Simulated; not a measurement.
HgS: from stress constants e to strain constants d (computed with an electronic-structure code)

Space group P3_221 (No. 154), 6 atoms in the cell of the first input below: a = 4.140 Å, b = 4.140 Å, c = 9.405 Å, α = 90.00°, β = 90.00°, γ = 120.00°.

The structure is a measured one, not always of the ambient phase, relaxed without spin–orbit coupling to zero pressure (pressure 0.0 GPa with this functional, without spin–orbit coupling). Functional: PBEsol.

Input:

```yaml
crystal:
  lattice:
    - [4.1400671065, 0.0, 0.0]
    - [-2.0700335533, 3.5854032876, 0.0]
    - [0.0, 0.0, 9.40497855]
  atoms:
    - { symbol: Hg, position: [0.7102474386, 0.0, 0.6666666667] }
    - { symbol: Hg, position: [0.0, 0.7102474386, 0.3333333333] }
    - { symbol: Hg, position: [0.2897525614, 0.2897525614, 0.0] }
    - { symbol: S, position: [0.4996416067, 0.0, 0.1666666667] }
    - { symbol: S, position: [0.0, 0.4996416067, 0.8333333333] }
    - { symbol: S, position: [0.5003583933, 0.5003583933, 0.5] }
basis:
  ecutwfc: 420
  ecutrho_ratio: 4
kpoints:
  mp_grid: { grid: [8, 8, 4] }
hamiltonian:
  xc: pbesol
scf:
  occupations: { method: fixed }
output:
  forces: true
  stress: true
  eigenvalues: true
  polarization: {}
elastic:
  mode: relaxed_ion
  stencil: two_point
```

```bash
dft run input.yaml --threads 8 --pin off --max-ram 15360MiB --backend cpu --events-out ev --progress --plain --runs-dir out
```

Time: 3.2 min on 8 threads of Intel(R) Xeon(R) Platinum 8259CL CPU @ 2.50GHz (Skylake/Cascade Lake), on a shared host, peak memory 1.1 GiB.

Elastic constants with relaxed ions (GPa, engineering shears):

```
      xx    yy    zz    yz    xz    xy
xx  36.7   7.9  14.7  -8.3   0.0   0.0
yy   7.9  36.7  14.7   8.3   0.0   0.0
zz  14.7  14.7  49.9   0.0   0.0   0.0
yz  -8.3   8.3   0.0  17.9   0.0   0.0
xz   0.0   0.0   0.0   0.0  17.9  -8.3
xy   0.0   0.0   0.0   0.0  -8.3  14.4
```

Proper piezoelectric stress tensor e (C/m²):

```json
{"": "x", "xx": "-0.398", "yy": "0.398", "zz": "0.000", "yz": "-0.396", "xz": "0.000", "xy": "0.000"}
{"": "y", "xx": "0.000", "yy": "0.000", "zz": "0.000", "yz": "0.000", "xz": "0.396", "xy": "0.398"}
{"": "z", "xx": "0.000", "yy": "0.000", "zz": "0.000", "yz": "0.000", "xz": "0.000", "xy": "0.000"}
```

Signs follow the polarity of the cell as typed: the inverted crystal has all signs reversed.

Question: Which piezoelectric strain constant d is largest in size (symmetry may tie others with it)?

Answer: d = e C⁻¹ gives d(y; xy) = 55.2 pC/N.

```json
{"": "x", "xx": "-27.6", "yy": "27.6", "zz": "0.0", "yz": "-47.7", "xz": "0.0", "xy": "0.0"}
{"": "y", "xx": "0.0", "yy": "0.0", "zz": "0.0", "yz": "0.0", "xz": "47.7", "xy": "55.2"}
{"": "z", "xx": "0.0", "yy": "0.0", "zz": "0.0", "yz": "0.0", "xz": "0.0", "xy": "0.0"}
```

Caveats: no spin-orbit coupling, which matters for these elements.

The largest strain response, 55.2 pC/N for d(y; xy), owes more to elastic compliance than to an exceptional stress coefficient. The two shear entries of e along y are almost equal, 0.398 and 0.396 C/m², but the xy shear is softer than xz (14.4 against 17.9 GPa). The off-diagonal stiffness of -8.3 GPa couples these shears so that their piezoelectric contributions add, strongly enhancing both d values. The softness is consistent with cinnabar's helical Hg–S chains, which are covalently bonded internally but only weakly linked to one another, so shear can probably be accommodated by chain rotation and displacement.

The ranking also reflects the engineering-shear convention: d(y; xy) is symmetry-bound to be twice the size of d(x; xx), so it is not an independent constant. The vanishing z row follows from the twofold axes perpendicular to the trigonal axis, not from weak Hg–S polarity. The relaxed-ion totals alone do not show how much of the response comes from internal atomic displacements rather than electronic polarization.
